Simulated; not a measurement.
Ta2O5:

```
CELL_PARAMETERS angstrom
3.67700 0.00000 0.00000
0.00000 3.89700 0.00000
0.00000 0.00000 6.21700
ATOMIC_POSITIONS crystal
Ta 0.00000 0.00000 0.00000
Ta 0.50000 0.00000 0.50000
O 0.00000 0.50000 0.00000
O 0.50000 0.00000 0.00000
O 0.50000 0.50000 0.50000
O 0.00000 0.00000 0.68100
O 0.00000 0.00000 0.31900
```

Base run:

| Quantity | Value |
| --- | --- |
| Program | unnamed code |
| Functional | r2SCAN |
| Potentials or basis | built-in PAW |
| Cutoff | 500 eV (not typed: the program's choice for these potentials) |
| k mesh | 7 × 7 × 5 |
| Occupations | fermi-dirac, width 0.05 eV |
| Spin | no spin polarisation |

Its results: band gap on the k mesh 0.61 eV, indirect (least direct gap 0.84 eV); pressure 2.9 GPa; largest force 0.784 eV/Å.

Task: The run is repeated on the same cell with these changes: functional from r2SCAN to PBEsol; cutoff from 500 eV (not typed: the program's choice for these potentials) to 420 eV (not typed: the program's choice for these potentials); spin from no spin polarisation to spin-orbit coupling, no magnetisation; potential files from those of the base run to others of the same set. What comes out?

Result: Band gap on the k mesh 0.24 eV, indirect (least direct gap 0.51 eV); pressure 2.3 GPa; largest force 0.817 eV/Å.

Several settings changed at once, so the effect can't be laid on one alone.

Caveats: the k mesh misses the band edges, so the gap on the mesh is wider than the one along the path; the PAW data sets come from PBE, with cores solved anew for the run's functional, which leaves a small shift of forces and pressure; spin-orbit coupling is left out, which moves the levels of the heavy elements (some runs).

Wall time of the runs with 7 atoms in the input: r2SCAN band structure, 12 s; PBEsol band structure with spin-orbit coupling, 97 s. They ran on 4 threads of Arm Neoverse V2. Launch command: `dft run input.yaml --threads 4 --pin off --max-ram 11264MiB --backend cpu --events-out ev --progress --plain --runs-dir out`. The times give a sense of scale, and aren't a controlled comparison. The hosts were shared, so the times are rough. The program was a development build.
